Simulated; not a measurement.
**AlAgS2: computed DOS**

```
CELL_PARAMETERS angstrom
3.50000 0.00000 0.00000
-1.75000 3.03109 0.00000
0.00000 0.00000 6.84000
ATOMIC_POSITIONS crystal
Al 0.00000 0.00000 0.00000
Ag 0.33333 0.66667 0.54500
S 0.33333 0.66667 0.18600
S 0.66667 0.33333 0.81400
```

The conventional cell has a = 3.500 Å, b = 3.500 Å, c = 6.840 Å, α = 90.00°, β = 90.00°, γ = 120.00°. Al (atom 1) has 6 S at 2.39 Å as nearest neighbours. Around Ag (atom 2) lie 4 S at 2.46 to 2.73 Å. Around S (atom 3) lie 3 Al at 2.39 Å and 1 Ag at 2.46 Å. S (atom 4) is surrounded by 3 Al at 2.39 Å and 3 Ag at 2.73 Å.

The geometry is COD entry 7209296, unchecked; take it as a test cell.

Method: DFT, PBE, all-electron LAPW, scalar-relativistic.

The runs use a Γ-centred 8×8×4 k mesh, Fermi–Dirac smearing of 0.03 eV, basis error target 1 meV/atom, no spin polarisation.

States per eV and cell, averaged over 0.6 eV, from -5.9 to 3.5 eV, with energies (bin centres) from the valence-band top; empty bins are left out. The partial columns, the largest 3 alone, are projections on Löwdin-orthogonalised atomic shells (those that the program's projection atoms carry: the occupied ones and, for some elements, an empty d or f shell; other empty shells have no column), summed over atoms of an element. Weights on diffuse s and p shells depend on that basis and aren't pure angular character.

```json
{"E (eV)": "-5.7", "total": "1.78", "Ag 4d": "0.21", "S 3p": "1.05", "Ag 5s": "0.10"}
{"E (eV)": "-5.1", "total": "2.32", "Ag 4d": "0.38", "S 3p": "1.38", "Ag 5s": "0.06"}
{"E (eV)": "-4.5", "total": "1.54", "Ag 4d": "0.34", "S 3p": "0.90", "Ag 5s": "0.05"}
{"E (eV)": "-3.9", "total": "4.21", "Ag 4d": "2.11", "S 3p": "1.58", "Ag 5s": "0.12"}
{"E (eV)": "-3.3", "total": "6.31", "Ag 4d": "4.52", "S 3p": "1.43", "Ag 5s": "0.10"}
{"E (eV)": "-2.7", "total": "6.39", "Ag 4d": "5.02", "S 3p": "0.97", "Ag 5s": "0.07"}
{"E (eV)": "-2.1", "total": "3.31", "Ag 4d": "1.54", "S 3p": "1.31", "Ag 5s": "0.06"}
{"E (eV)": "-1.5", "total": "3.00", "Ag 4d": "0.97", "S 3p": "1.58", "Ag 5s": "0.11"}
{"E (eV)": "-0.9", "total": "3.66", "Ag 4d": "0.73", "S 3p": "2.51", "Ag 5s": "0.12"}
{"E (eV)": "-0.3", "total": "2.91", "Ag 4d": "0.48", "S 3p": "2.23", "Ag 5s": "0.05"}
{"E (eV)": "2.1", "total": "0.21", "Ag 4d": "0.00", "S 3p": "0.03", "Ag 5s": "0.06"}
{"E (eV)": "2.7", "total": "1.40", "Ag 4d": "0.03", "S 3p": "0.25", "Ag 5s": "0.47"}
{"E (eV)": "3.3", "total": "1.70", "Ag 4d": "0.04", "S 3p": "0.36", "Ag 5s": "0.62"}
```

Q: Which of the resolved shells contributes most in the top eV of the valence band?

A: S 3p, with 74 % of all states there; Ag 4d follows with 17 %.

Q: Where is the centre of the filled Ag 4d states between -13 eV and the top of the filled states?

A: -2.92 eV from the valence-band top.

The run behind this (4 atoms in its input) took 69 s (wall time) on one thread (processor not recorded). The program was a development build.
